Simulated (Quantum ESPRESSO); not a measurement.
A run of Quantum ESPRESSO 7.5 is set up as follows.

File pw.in:

```
&CONTROL
  calculation = 'scf'
  prefix = 'pwscf'
  outdir = './tmp'
  pseudo_dir = './pseudo'
  tprnfor = .true.
  tstress = .true.
  disk_io = 'low'
/
&SYSTEM
  ibrav = 0
  nat = 2
  ntyp = 2
  ecutwfc = 56
  ecutrho = 448
  nbnd = 21
  occupations = 'smearing'
  smearing = 'fd'
  degauss = 0.00367493
/
&ELECTRONS
  conv_thr = 4d-10
  electron_maxstep = 120
  mixing_beta = 0.3
/
ATOMIC_SPECIES
Co    58.9332 co_pbesol_v1.2.uspp.F.UPF
O     15.9990 o_pbesol_v1.2.uspp.F.UPF
CELL_PARAMETERS angstrom
   0.0000000000    2.1315000000    2.1315000000
   2.1315000000    0.0000000000    2.1315000000
   2.1315000000    2.1315000000    0.0000000000
ATOMIC_POSITIONS angstrom
Co     0.0000000000    0.0000000000    0.0000000000
O      2.1315000000    2.1315000000    2.1315000000
K_POINTS automatic
6 6 6 0 0 0
HUBBARD {ortho-atomic}
U Co-3d 5.3
```

The input nscf.in:

```
&CONTROL
  calculation = 'nscf'
  prefix = 'pwscf'
  outdir = './tmp'
  pseudo_dir = './pseudo'
  disk_io = 'low'
/
&SYSTEM
  ibrav = 0
  nat = 2
  ntyp = 2
  ecutwfc = 56
  ecutrho = 448
  nbnd = 21
  occupations = 'tetrahedra_opt'
/
&ELECTRONS
  conv_thr = 1d-08
  electron_maxstep = 120
  mixing_beta = 0.3
  startingwfc = 'random'
/
ATOMIC_SPECIES
Co    58.9332 co_pbesol_v1.2.uspp.F.UPF
O     15.9990 o_pbesol_v1.2.uspp.F.UPF
CELL_PARAMETERS angstrom
   0.0000000000    2.1315000000    2.1315000000
   2.1315000000    0.0000000000    2.1315000000
   2.1315000000    2.1315000000    0.0000000000
ATOMIC_POSITIONS angstrom
Co     0.0000000000    0.0000000000    0.0000000000
O      2.1315000000    2.1315000000    2.1315000000
K_POINTS automatic
9 9 9 0 0 0
HUBBARD {ortho-atomic}
U Co-3d 5.3
```

File projwfc.in:

```
&PROJWFC
  prefix = 'pwscf'
  outdir = './tmp'
  filpdos = 'p'
  Emin = -1
  Emax = 24
  DeltaE = 0.05
/
```

Potentials or basis: GBRV 1.5 PBEsol.

Launch:

```bash
$ OMP_NUM_THREADS=1 mpirun -n 2 pw.x -nk 2 -in pw.in > pw.out
$ OMP_NUM_THREADS=1 mpirun -n 2 pw.x -nk 2 -in nscf.in > nscf.out
$ OMP_NUM_THREADS=1 mpirun -n 1 projwfc.x -in projwfc.in > projwfc.out
```

**Question.** What does it give for the Loewdin charges?

**Answer.** Co +0.27; O -0.23 e.

**Question.** What does it give for the band gap on the k mesh?

**Answer.** None (metal or under the smearing width).

States per cell in windows of 1 eV (zero at the Fermi level; states under -8 eV left out):
| from (eV) | total | Co#1 d wfc3 | O#2 p wfc2 | Co#1 p wfc5 | Co#1 s wfc4 | O#2 s wfc1 | Co#1 s wfc1 |
| --- | --- | --- | --- | --- | --- | --- | --- |
| -8.0 | 1.40 | 0.24 | 0.82 | 0.20 | 0.12 | 0.02 | 0.00 |
| -7.0 | 1.35 | 0.40 | 0.73 | 0.17 | 0.03 | 0.01 | 0.00 |
| -6.0 | 2.69 | 0.94 | 1.61 | 0.10 | 0.02 | 0.00 | 0.00 |
| -5.0 | 0.99 | 0.62 | 0.34 | 0.02 | 0.00 | 0.00 | 0.00 |
| -4.0 | 3.59 | 2.99 | 0.55 | 0.02 | 0.02 | 0.01 | 0.00 |
| -3.0 | 1.54 | 1.12 | 0.38 | 0.01 | 0.02 | 0.00 | 0.00 |
| -2.0 | 0.00 | 0.00 | 0.00 | 0.00 | 0.00 | 0.00 | 0.00 |
| -1.0 | 1.07 | 0.98 | 0.05 | 0.01 | 0.01 | 0.02 | 0.00 |
| 0.0 | 2.09 | 1.69 | 0.27 | 0.04 | 0.03 | 0.06 | 0.00 |
| 1.0 | 0.84 | 0.59 | 0.21 | 0.01 | 0.01 | 0.01 | 0.00 |
| 2.0 | 0.06 | 0.00 | 0.01 | 0.01 | 0.02 | 0.02 | 0.00 |
| 3.0 | 0.12 | 0.00 | 0.03 | 0.03 | 0.03 | 0.03 | 0.00 |
| 4.0 | 0.24 | 0.01 | 0.05 | 0.09 | 0.04 | 0.05 | 0.00 |
| 5.0 | 0.42 | 0.01 | 0.08 | 0.18 | 0.07 | 0.07 | 0.00 |
| 6.0 | 0.60 | 0.01 | 0.09 | 0.19 | 0.23 | 0.06 | 0.00 |
| 7.0 | 0.41 | 0.01 | 0.05 | 0.15 | 0.16 | 0.03 | 0.00 |

Caveat: the k mesh is coarse (spacing up to 0.43 Å⁻¹), so the values aren't converged; an odd number of electrons without spin polarisation forces a metal; a magnetic or distorted state may lie lower; the run has no spin polarisation; U without spin polarisation on a metal has little footing. Spin polarisation is off, so any magnetic state and its effect on volume and gap are missing.

Timing: the Quantum ESPRESSO run behind this (2 atoms in its input) took 12 s of wall time on 2 MPI ranks of Intel Xeon Platinum 8488C (Sapphire Rapids). The host was shared with other jobs.
